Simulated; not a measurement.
# A two-dimensional sheet of Te₂Pt: a line through an energy map

Aim: follow the energy of a two-dimensional sheet of Te₂Pt (3 atoms in the cell) along one coordinate, lattice constant a of the sheet (both vectors scaled alike), with the other held at thickness: height of Te3 above Te1, all heights scaled alike = 2.719 Å.

The COD entry's cell or inner coordinates are ideal or old and differ from later refinements, so a difference from it is no clean test against experiment.

Computed with an electronic-structure code (DFT PBE+D3(BJ), scalar-relativistic, plane waves, PAW, unless a step's input says otherwise).

22 further runs of the same task are left out: 22 set aside as unsound or not needed.

## (1) Starting point

Symmetry: P-3m1, No. 164, trigonal system. The conventional cell has a = 3.815 Å, b = 3.815 Å, c = 31.438 Å, α = 90.00°, β = 90.00°, γ = 120.00°. Te (site symmetry 3m) has 3 Pt at 2.59 Å as nearest neighbours. Pt (site symmetry -3m) has 6 Te at 2.59 Å as nearest neighbours.

As a file:

```cif
data_structure
_symmetry_space_group_name_H-M 'P-3m1'
_symmetry_Int_Tables_number 164
_cell_length_a 3.8150
_cell_length_b 3.8150
_cell_length_c 31.4384
_cell_angle_alpha 90.000
_cell_angle_beta 90.000
_cell_angle_gamma 120.000
_cell_volume 396.26
loop_
_atom_site_label
_atom_site_type_symbol
_atom_site_symmetry_multiplicity
_atom_site_Wyckoff_symbol
_atom_site_fract_x
_atom_site_fract_y
_atom_site_fract_z
_atom_site_occupancy
Te1 Te 2 d 0.66667 0.33333 0.45676 1
Pt1 Pt 1 b 0.00000 0.00000 0.50000 1
```

This is the geometry of the first run shown, built on a cell relaxed beforehand with the same method.

## (2) What is varied

Atoms count from 1 in the order of the input.

The lattice constant and the thickness of a sheet are varied, nothing relaxed.

- lattice constant a of the sheet (both vectors scaled alike): 7 values from 3.815 to 4.133 Å
- thickness: height of Te3 above Te1, all heights scaled alike: 7 values from 2.670 to 2.963 Å

Nothing else is relaxed. Points are written as (first, second).

## (3) Point (3.815 Å, 2.719 Å)

Along c the cell is not periodic, so the sheet has no images above or below.

The input, input.yaml:

```yaml
crystal:
  lattice:
    - [3.815, 0.0, 0.0]
    - [-1.9075, 3.3038869154, 0.0]
    - [0.0, 0.0, 31.4383923286]
  atoms:
    - { symbol: Te, position: [0.6666666667, 0.3333333333, 0.4567566946] }
    - { symbol: Pt, position: [0.0, 0.0, 0.5] }
    - { symbol: Te, position: [0.3333333333, 0.6666666667, 0.5432433054] }
  periodic: [true, true, false]
basis:
  ecutwfc: 420
kpoints:
  mp_grid: { grid: [9, 9, 1] }
hamiltonian:
  xc: pbe
  dispersion: d3bj
scf:
  occupations: { method: gaussian, width: 0.02 }
output:
  forces: true
  stress: true
  eigenvalues: true
```

Launch:

```
$ dft run input.yaml --threads 1 --pin off --max-ram 3072MiB --backend cpu --events-out ev --progress --plain --runs-dir out
```

The log of the run (excerpt; [...] marks lines left out):

```text
Warning: RAYON_NUM_THREADS=1 ignored (pool sized by the plan → 1); use --threads N
[...]
Pseudopotentials: kind: paw
Pseudopotential: Te, paw, valence charge 16, recommended cutoff 420 eV (normal), Te.paw
Pseudopotential: Pt, paw, valence charge 18, recommended cutoff 420 eV (normal), Pt.paw
Functional definition: PBE
[...]
Crystal: 3 atoms, lattice volume = 396.260 Å³
Basis set: ecut = 420 eV, 7737 PW (Γ), exchange–correlation on 54×54×432 points (8 copies of the dense FFT grid, shifted against one another)
Bands: 30, of which v1, the nominal top of the filled ones, is band 25 counted from 1 (24 counted from 0)
Symmetry: 12 space group operations
Space group: P-3m1 (ITA 164), of the structure as read, at distance tolerance 7.3e-5 Å
k-points: 12 of 81
[...]
SCF iter   1: F=—  HF=-26484.689450 eV  |F-HF|=—  |Δ(HF+E_count)|=         —  Δρ=1.96e-3  dr2=1.83e-2  ethr=1.77e-3  ⟨swp⟩=17.4  Hψ=2739  notcnv=0
[...]
SCF iter   7: F=-26484.683161 eV  HF=-26484.683161 eV  |F-HF|=3.51e-8  |Δ(HF+E_count)|=   1.69e-8  Δρ=1.85e-6  dr2=1.69e-8  ethr=2.00e-10  ⟨swp⟩=20.6  Hψ=2160  notcnv=0
[...]
SCF converged after 7 iterations
Free energy (F): -26484.683161 eV
[...]
E sigma→0 (E₀):  -26484.683161 eV
Fermi energy:    -4.193578 eV
[...]
--- Forces (eV/Å), atoms counted from 1 ---
  atom   1  Te     0.00000000     0.00000000    -1.82296958
  atom   2  Pt    -0.00000000     0.00000000     0.00000000
  atom   3  Te     0.00000000    -0.00000000     1.82296958
[...]
--- 2D stress c σ (N/m, compression-positive) ---
        9.142574       0.000000       0.000000
        0.000000       9.142574       0.000000
        0.000000       0.000000       0.000000
  P = ½ c Tr σ = 9.1426 N/m
--- Band table (eV; the first three rows and the last of 12) ---
[...]
  ° read free of the cell's end (the report's vacuum.weakly_bound_levels)
```

Run time: 8.3 s. Hardware: 1 thread of Arm Neoverse V2, shared host; peak memory 0.56 GiB.

From the log: gap on the mesh 0.54 eV (a mesh can miss band crossings, so it may be none).

## (4) Grid point (3.868 Å, 2.719 Å)

input.yaml: that of step 3 with these lines changed.

```diff
@@ -2,4 +2,4 @@
   lattice:
-    - [3.815, 0.0, 0.0]
-    - [-1.9075, 3.3038869154, 0.0]
+    - [3.868, 0.0, 0.0]
+    - [-1.934, 3.3497862618, 0.0]
     - [0.0, 0.0, 31.4383923286]
```

Launch:

```
$ dft run input.yaml --threads 1 --pin off --max-ram 3072MiB --backend cpu --events-out ev --progress --plain --runs-dir out
```

The log of the run (excerpt; [...] marks lines left out):

```text
Warning: RAYON_NUM_THREADS=1 ignored (pool sized by the plan → 1); use --threads N
[...]
[... 4 set-up lines as earlier in the session ...]
[...]
Crystal: 3 atoms, lattice volume = 407.346 Å³
Basis set: ecut = 420 eV, 8049 PW (Γ), exchange–correlation on 54×54×432 points (8 copies of the dense FFT grid, shifted against one another)
Bands: 30, of which v1, the nominal top of the filled ones, is band 25 counted from 1 (24 counted from 0)
[... 1 set-up line as earlier in the session ...]
Space group: P-3m1 (ITA 164), of the structure as read, at distance tolerance 7.4e-5 Å
k-points: 12 of 81
[...]
SCF iter   1: F=—  HF=-26484.855462 eV  |F-HF|=—  |Δ(HF+E_count)|=         —  Δρ=1.85e-3  dr2=1.67e-2  ethr=1.77e-3  ⟨swp⟩=17.2  Hψ=2709  notcnv=0
[...]
SCF iter   7: F=-26484.851241 eV  HF=-26484.851241 eV  |F-HF|=1.36e-8  |Δ(HF+E_count)|=   1.11e-8  Δρ=1.30e-6  dr2=1.12e-8  ethr=2.00e-10  ⟨swp⟩=20.2  Hψ=2089  notcnv=0
[...]
SCF converged after 7 iterations
Free energy (F): -26484.851241 eV
[...]
E sigma→0 (E₀):  -26484.851241 eV
Fermi energy:    -4.240352 eV
[...]
--- Forces (eV/Å), atoms counted from 1 ---
  atom   1  Te    -0.00000000     0.00000000    -1.34705553
  atom   2  Pt     0.00000000     0.00000000     0.00000000
  atom   3  Te     0.00000000    -0.00000000     1.34705553
[...]
--- 2D stress c σ (N/m, compression-positive) ---
        6.201810      -0.000000       0.000000
        0.000000       6.201810       0.000000
        0.000000       0.000000       0.000000
  P = ½ c Tr σ = 6.2018 N/m
--- Band table (eV; the first three rows and the last of 12) ---
[...]
  ° read free of the cell's end (the report's vacuum.weakly_bound_levels)
```

Run time: 8.8 s. Hardware: 1 thread of Arm Neoverse V2, shared host; peak memory 0.56 GiB.

This gives gap on the mesh 0.65 eV (a mesh can miss band crossings, so it may be none).

## (5) The run at (3.974 Å, 2.719 Å)

input.yaml: that of step 4 with these lines changed.

```diff
@@ -2,4 +2,4 @@
   lattice:
-    - [3.868, 0.0, 0.0]
-    - [-1.934, 3.3497862618, 0.0]
+    - [3.974, 0.0, 0.0]
+    - [-1.987, 3.4415849546, 0.0]
     - [0.0, 0.0, 31.4383923286]
```

Launch:

```
$ dft run input.yaml --threads 1 --pin off --max-ram 3072MiB --backend cpu --events-out ev --progress --plain --runs-dir out
```

The log of the run:

```text
[... 32 lines left out ...]
SCF 1 converged in 7 iterations: F = -26485.016278 eV  dr2 = 9.00e-9
SCF converged after 7 iterations
Free energy (F): -26485.016278 eV
Harris-Foulkes:  -26485.016278 eV  (|F-HF|=2.77e-8)
Internal energy: -26485.016278 eV  (E = F + TS)
E sigma→0 (E₀):  -26485.016278 eV
Fermi energy:    -4.348479 eV
--- Per-component energies (eV) ---
  E_band       = -1598.563881
  E_kinetic    = 1001.257540
  E_local      = -111639.355880  (includes V_loc(G=0)·N_el)
  E_nonlocal   = -421.724586
  E_hartree    = 55511.729509
  E_xc         = -511.387934
  E_vxc        = -512.444771  (∫ρ·V_xc dr)
  E_paw        = -18779.378335  (= ΣΔE_a)
  E_vpaw       = -1049.754916  (= ΣTr[D̂ρ^β])
  E_aug_tail   = -0.000159  (compensation charges beyond the density's cutoff)
  E_ewald      = 48354.888019
  E_disp       = -1.044452  (pairwise vdW)
  E_smearing   = -0.000000  (= −TS)
  E_closure    = -0.000000  (closes the sum)
  Σ components = -26485.016278   (vs F -26485.016278, Δ=0.00e0)
--- Forces (eV/Å), atoms counted from 1 ---
  atom   1  Te    -0.00000000    -0.00000000    -0.55565759
  atom   2  Pt     0.00000000     0.00000000     0.00000000
  atom   3  Te     0.00000000     0.00000000     0.55565759
  max |Σ_I F_I| component: 2.89e-19 eV/Å
--- 2D stress c σ (N/m, compression-positive) ---
        1.385675       0.000000       0.000000
        0.000000       1.385675       0.000000
        0.000000       0.000000       0.000000
  P = ½ c Tr σ = 1.3857 N/m
--- Band table (eV; the first three rows and the last of 12) ---
  k-point 0: bands = ["-103.6389", "-57.8909", "-57.8909", "-57.8101", "-41.6772", "-41.6772", "-41.6751", "-41.6751", "-41.6455", "-41.6455", "-41.6331", "-41.6331", "-41.6250", "-41.6248", "-17.8585", "-15.6722", "-10.0726", "-10.0726", "-10.0022", "-8.2400", "-8.2400", "-6.6710", "-5.4053", "-4.7457", "-4.7457", "-2.2655", "-2.2655", "-0.8873 (-0.8876°)", "-0.7577", "-0.1367"]
  k-point 1: bands = ["-103.6389", "-57.8914", "-57.8910", "-57.8101", "-41.6769", "-41.6767", "-41.6755", "-41.6747", "-41.6453", "-41.6450", "-41.6341", "-41.6332", "-41.6247", "-41.6244", "-17.7187", "-15.6738", "-10.1016", "-10.0027", "-9.8861", "-8.3605", "-8.3022", "-6.9248", "-5.2397", "-5.1248", "-4.8748", "-3.1350", "-2.4601", "-0.5700 (-0.5706°)", "-0.4033", "0.2003"]
  k-point 2: bands = ["-103.6388", "-57.8925", "-57.8914", "-57.8100", "-41.6765", "-41.6760", "-41.6753", "-41.6737", "-41.6447", "-41.6439", "-41.6363", "-41.6336", "-41.6239", "-41.6234", "-17.3225", "-15.6873", "-10.1275", "-9.8318", "-9.5922", "-8.8358", "-8.3961", "-7.4561", "-5.8706", "-5.3557", "-5.0253", "-3.9507", "-2.6414", "-0.5789 (-0.5789°)", "-0.0026", "0.0784"]
  k-point 11: bands = ["-103.6388", "-57.8937", "-57.8937", "-57.8098", "-41.6758", "-41.6741", "-41.6741", "-41.6714", "-41.6474", "-41.6404", "-41.6404", "-41.6330", "-41.6215", "-41.6215", "-15.8504", "-15.8504", "-10.5634", "-9.9357", "-9.9357", "-8.5501", "-8.5501", "-8.0024", "-7.3079", "-6.4765", "-6.4765", "-3.6125", "-3.6125", "-0.1911", "1.9062", "1.9062"]
  ° read free of the cell's end (the report's vacuum.weakly_bound_levels)
```

Run time: 8.7 s. Hardware: 1 thread of Arm Neoverse V2, shared host; peak memory 0.57 GiB.

This gives gap on the mesh 0.79 eV; ionisation potential 4.75 eV; electron affinity 3.95 eV.

## (6) The run at (4.027 Å, 2.719 Å)

input.yaml: that of step 5 with these lines changed.

```diff
@@ -2,4 +2,4 @@
   lattice:
-    - [3.974, 0.0, 0.0]
-    - [-1.987, 3.4415849546, 0.0]
+    - [4.027, 0.0, 0.0]
+    - [-2.0135, 3.487484301, 0.0]
     - [0.0, 0.0, 31.4383923286]
```

Launch:

```
$ dft run input.yaml --threads 1 --pin off --max-ram 3072MiB --backend cpu --events-out ev --progress --plain --runs-dir out
```

The log of the run:

```text
Warning: RAYON_NUM_THREADS=1 ignored (pool sized by the plan → 1); use --threads N
Engine: dft, aarch64-unknown-linux-gnu
[... 4 set-up lines as earlier in the session ...]
  parameter kappa = 0.804
  parameter beta = 0.06672455060314922
  exchange = pbe_x(kappa = kappa, mu = beta*pi^2/3)
  correlation = pbe_c(beta = beta)
Crystal: 3 atoms, lattice volume = 441.524 Å³
Basis set: ecut = 420 eV, 8673 PW (Γ), exchange–correlation on 54×54×432 points (8 copies of the dense FFT grid, shifted against one another)
Bands: 30, of which v1, the nominal top of the filled ones, is band 25 counted from 1 (24 counted from 0)
[... 1 set-up line as earlier in the session ...]
Space group: P-3m1 (ITA 164), of the structure as read, at distance tolerance 7.6e-5 Å
k-points: 12 of 81
Non-local potential: Te, projectors of the file, l = 0: 2, l = 1: 2, l = 2: 2, l = 3: 2
Non-local potential: Pt, projectors of the file, l = 0: 3, l = 1: 2, l = 2: 2, l = 3: 1
PAW form: soft (Blöchl's): semilocal exchange-correlation on the pseudo side does not see the compensation charge
PAW one-centre angular grid: Te, 590 points (default); XC on 64 Gauss nodes
PAW one-centre angular grid: Pt, 590 points (default); XC on 64 Gauss nodes
Initial density: superposition of atomic densities (neutral atoms: chi_scale 0, normalization atom), corrected by the library's trained network
Initial wavefunctions: pseudopotential atomic-orbital guess
Functional: x = pbe(κ = 0.804, μ = 0.2195149727645171), c = pbe(β = 0.06672455060314922)
SCF iter   1: F=—  HF=-26485.026642 eV  |F-HF|=—  |Δ(HF+E_count)|=         —  Δρ=1.38e-3  dr2=8.68e-3  ethr=1.77e-3  ⟨swp⟩=17.0  Hψ=2729  notcnv=0
preconditioner: auto → Resta (q_TF=auto, 1.898 Å⁻¹)  ε∞=2.0  [insulator: Δε(μ)=0.828 eV  Ē_g=8.334 eV  σ=0.020 eV  W_gap=1.00  n_scr=48 (ndim 8)  ℏωp=8.3 eV  f_vac=0.784  D(μ)=0.00/eV (n_scr^D=0)  ε∞_Penn≈2.0  vacuum switching on, ρ_ref=5.0e-3 e/Å³]
SCF iter   2: F=—  HF=-26485.025501 eV  |F-HF|=—  |Δ(HF+E_count)|=   1.14e-3  Δρ=8.57e-4  dr2=6.98e-3  ethr=1.74e-5  ⟨swp⟩=4.6  Hψ=1036  notcnv=0  defer=12
SCF iter   3: F=—  HF=-26485.024626 eV  |F-HF|=—  |Δ(HF+E_count)|=   8.75e-4  Δρ=3.96e-4  dr2=4.51e-4  ethr=1.40e-5  ⟨swp⟩=2.8  Hψ=568  notcnv=0  defer=12
SCF iter   4: F=—  HF=-26485.024977 eV  |F-HF|=—  |Δ(HF+E_count)|=   3.51e-4  Δρ=8.98e-5  dr2=2.53e-5  ethr=9.02e-7  ⟨swp⟩=3.7  Hψ=692  notcnv=0  defer=12
SCF iter   5: F=—  HF=-26485.025131 eV  |F-HF|=—  |Δ(HF+E_count)|=   1.54e-4  Δρ=2.93e-5  dr2=3.87e-6  ethr=5.07e-8  ⟨swp⟩=3.9  Hψ=876  notcnv=0  defer=12
SCF iter   6: F=—  HF=-26485.025133 eV  |F-HF|=—  |Δ(HF+E_count)|=   2.71e-6  Δρ=5.94e-6  dr2=1.87e-7  ethr=7.74e-9  ⟨swp⟩=3.2  Hψ=724  notcnv=0  defer=12
SCF iter   7: F=-26485.025134 eV  HF=-26485.025134 eV  |F-HF|=3.05e-8  |Δ(HF+E_count)|=   2.17e-7  Δρ=1.69e-6  dr2=1.73e-8  ethr=2.00e-10  ⟨swp⟩=18.9  Hψ=2057  notcnv=0
SCF 1 converged in 7 iterations: F = -26485.025134 eV  dr2 = 1.73e-8
SCF converged after 7 iterations
Free energy (F): -26485.025134 eV
Harris-Foulkes:  -26485.025134 eV  (|F-HF|=3.05e-8)
Internal energy: -26485.025134 eV  (E = F + TS)
E sigma→0 (E₀):  -26485.025134 eV
Fermi energy:    -4.420838 eV
--- Per-component energies (eV) ---
  E_band       = -1595.951646
  E_kinetic    = 999.343424
  E_local      = -108904.804114  (includes V_loc(G=0)·N_el)
  E_nonlocal   = -421.768794
  E_hartree    = 54146.077898
  E_xc         = -510.556360
  E_vxc        = -511.316164  (∫ρ·V_xc dr)
  E_paw        = -18779.232430  (= ΣΔE_a)
  E_vpaw       = -1049.556894  (= ΣTr[D̂ρ^β])
  E_aug_tail   = -0.000134  (compensation charges beyond the density's cutoff)
  E_ewald      = 46986.931424
  E_disp       = -1.016047  (pairwise vdW)
  E_smearing   = -0.000000  (= −TS)
  E_closure    = -0.000000  (closes the sum)
  Σ components = -26485.025134   (vs F -26485.025134, Δ=0.00e0)
--- Forces (eV/Å), atoms counted from 1 ---
  atom   1  Te    -0.00000000     0.00000000    -0.22953221
  atom   2  Pt     0.00000000     0.00000000     0.00000000
  atom   3  Te     0.00000000     0.00000000     0.22953221
  max |Σ_I F_I| component: 2.40e-28 eV/Å
--- 2D stress c σ (N/m, compression-positive) ---
       -0.562236       0.000000       0.000000
       -0.000000      -0.562236       0.000000
        0.000000       0.000000       0.000000
  P = ½ c Tr σ = -0.5622 N/m
--- Band table (eV; the first three rows and the last of 12) ---
  k-point 0: bands = ["-103.5670", "-57.8160", "-57.8160", "-57.7210", "-41.6750", "-41.6750", "-41.6732", "-41.6732", "-41.6440", "-41.6440", "-41.6329", "-41.6329", "-41.6251", "-41.6246", "-17.6741", "-15.5804", "-9.9317", "-9.9317", "-9.8300", "-8.1211", "-8.1211", "-6.6262", "-5.3740", "-4.8260", "-4.8260", "-2.4215", "-2.4215", "-0.9532 (-0.9533°)", "-0.7641", "-0.1652"]
  k-point 1: bands = ["-103.5670", "-57.8163", "-57.8161", "-57.7210", "-41.6747", "-41.6745", "-41.6736", "-41.6729", "-41.6438", "-41.6435", "-41.6337", "-41.6330", "-41.6248", "-41.6242", "-17.5419", "-15.5839", "-9.9543", "-9.8642", "-9.7210", "-8.2388", "-8.1822", "-6.8885", "-5.2561", "-5.1330", "-4.9517", "-3.2320", "-2.5952", "-0.6097 (-0.6101°)", "-0.4066", "0.1212"]
  k-point 2: bands = ["-103.5670", "-57.8173", "-57.8163", "-57.7209", "-41.6744", "-41.6739", "-41.6734", "-41.6721", "-41.6434", "-41.6426", "-41.6356", "-41.6332", "-41.6241", "-41.6234", "-17.1679", "-15.6018", "-9.9693", "-9.6970", "-9.4570", "-8.7013", "-8.2774", "-7.4067", "-5.8749", "-5.4141", "-5.0039", "-4.0151", "-2.7558", "-0.6651 (-0.6651°)", "-0.0298", "0.0617"]
  k-point 11: bands = ["-103.5670", "-57.8182", "-57.8182", "-57.7207", "-41.6739", "-41.6724", "-41.6724", "-41.6700", "-41.6459", "-41.6394", "-41.6394", "-41.6327", "-41.6220", "-41.6220", "-15.7838", "-15.7838", "-10.4325", "-9.7624", "-9.7624", "-8.4605", "-8.4605", "-7.8960", "-7.2056", "-6.4605", "-6.4605", "-3.6482", "-3.6482", "-0.2553", "1.8582", "1.8582"]
  ° read free of the cell's end (the report's vacuum.weakly_bound_levels)
```

Wall time 9.6 s (1 thread of Arm Neoverse V2, shared host); peak memory 0.58 GiB.

This gives gap on the mesh 0.81 eV; ionisation potential 4.83 eV; electron affinity 4.02 eV.

(Part 1 of 2 ends here.)
